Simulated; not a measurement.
Crystal: Ni3Se2.

```
CELL_PARAMETERS angstrom
3.01509 1.74076 2.42004
-3.01509 1.74076 2.42004
0.00000 -3.48153 2.42004
ATOMIC_POSITIONS crystal
Se 0.75000 0.75000 0.75000
Se 0.25000 0.25000 0.25000
Ni 0.25000 0.75000 0.50000
Ni 0.75000 0.50000 0.25000
Ni 0.50000 0.25000 0.75000
```

Base run:

```yaml
Program: an electronic-structure code
Functional: PBE
Potentials_or_basis: built-in PAW
Cutoff: "420 eV (not typed: the program's choice for these potentials)"
k_mesh: 5 × 5 × 5
Occupations: fermi-dirac, width 0.05 eV
Spin: collinear spin, ferromagnetic start
Starting_moments: "[0.0, 0.0, 0.2666666667, 0.2666666667, 0.2666666667] μB"
Fixed_moment: 0.8 μB
```

Its results: pressure 2.3 GPa; site moments Se +0.04; Ni +0.22 μB; largest force 0.538 eV/Å.

Question: After a change of settings the same cell gave: pressure 9.8 GPa; site moments Se +0.24; Ni +0.99 μB; largest force 1.426 eV/Å. Which change was it?
A. fixed moment from 0.8 μB to 2.2 μB; moments at the start from [0.0, 0.0, 0.27, 0.27, 0.27] to [0.0, 0.0, 0.73, 0.73, 0.73]
B. fixed moment from 0.8 μB to 1.5 μB; moments at the start from [0.0, 0.0, 0.27, 0.27, 0.27] to [0.0, 0.0, 0.5, 0.5, 0.5]
C. fixed moment from 0.8 μB to 4.5 μB; moments at the start from [0.0, 0.0, 0.27, 0.27, 0.27] to [0.0, 0.0, 1.5, 1.5, 1.5]
D. fixed moment from 0.8 μB to 3.8 μB; moments at the start from [0.0, 0.0, 0.27, 0.27, 0.27] to [0.0, 0.0, 1.27, 1.27, 1.27]

Answer: D.

Caveats: the cell's inner coordinates are idealised or old, which leaves forces on the atoms; the total moment is fixed, so each spin has its own Fermi level; the thresholds are loose for stress.

Run times: 7 timed runs behind this (PBE single point; inputs of 5 atoms) took 9.6 to 16 s of wall time each (median 13 s), on 2 threads of Arm Neoverse V2. Launch command: `dft run input.yaml --threads 2 --pin off --max-ram 5632MiB --backend cpu --events-out ev --progress --plain --runs-dir out`. The hosts were shared, and the program was a development build.
